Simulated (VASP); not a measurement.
**LaBi2ClO4: single point with PBE+D3(BJ)**

The system is LaBi2ClO4.

```
CELL_PARAMETERS angstrom
3.98890 0.00000 0.00000
0.00000 3.98890 0.00000
0.00000 0.00000 9.33319
ATOMIC_POSITIONS crystal
La 0.00000 0.00000 0.00000
Bi 0.50000 0.50000 0.27838
Bi 0.50000 0.50000 0.72162
Cl 0.00000 0.00000 0.50000
O 0.00000 0.50000 0.16166
O 0.00000 0.50000 0.83834
O 0.50000 0.00000 0.16166
O 0.50000 0.00000 0.83834
```

The cell is a database's computed one.

```json
{"Program": "VASP 6.6.1", "Task": "single point", "Functional": "PBE", "Dispersion": "D3(BJ)", "Potentials or basis": "VASP PAW PBE potentials, release 64 (La, Bi_d, Cl, O)", "Cutoff": "520 eV", "k mesh": "4 × 4 × 2", "Occupations": "gaussian, width 0.1 eV", "Spin": "no spin polarisation"}
```

* Pressure: -2.3 GPa
* Largest force: 0.075 eV/Å
* Band gap on the k mesh: 1.33 eV, indirect (least direct gap 1.67 eV)
* Dispersion energy per atom: -0.252 eV

Forces on the atoms (eV/Å):
```
La   0.000  0.000  0.000
Bi   0.000  0.000  0.013
Bi   0.000  0.000 -0.013
Cl   0.000  0.000  0.000
O    0.000  0.000  0.075
O    0.000  0.000 -0.075
O    0.000  0.000  0.075
O    0.000  0.000 -0.075
```

Stress tensor (GPa, compression positive):
```
-2.26  0.00  0.00
 0.00 -2.26  0.00
 0.00  0.00 -2.35
```

Levels at points of the mesh, in eV from the valence-band top:
```csv
k point,band 32,band 33,band 34,band 35,band 36,band 37,band 38,band 39,band 40,band 41
"(0.00, 0.00, 0.00)",-0.95,-0.88,-0.34,-0.34,-0.34,1.33,3.53,5.49,5.49,5.51
"(0.50, 0.00, 0.00)",-1.00,-0.69,-0.51,-0.28,-0.22,3.37,4.44,5.17,5.22,5.26
"(0.50, 0.50, 0.00)",-0.91,-0.60,-0.52,-0.36,-0.15,4.05,4.09,4.09,5.01,5.01
"(0.00, 0.00, 0.50)",-0.93,-0.89,-0.47,-0.35,-0.35,1.63,3.09,5.43,5.43,5.51
"(0.50, 0.00, 0.50)",-0.94,-0.75,-0.51,-0.47,0.00,3.91,4.66,4.72,4.76,5.48
"(0.50, 0.50, 0.50)",-1.25,-0.60,-0.52,-0.36,-0.15,4.16,4.16,4.78,4.91,4.94
```

Run time: 2.4 min on 1 thread of AMD EPYC 7R43 64-Core Processor (Zen 3), with other jobs on the host, peak memory 0.26 GiB.

Caveat: spin-orbit coupling is left out, which as a rule narrows the gap of such compounds by several tenths of an eV. A k mesh can miss the band edges.
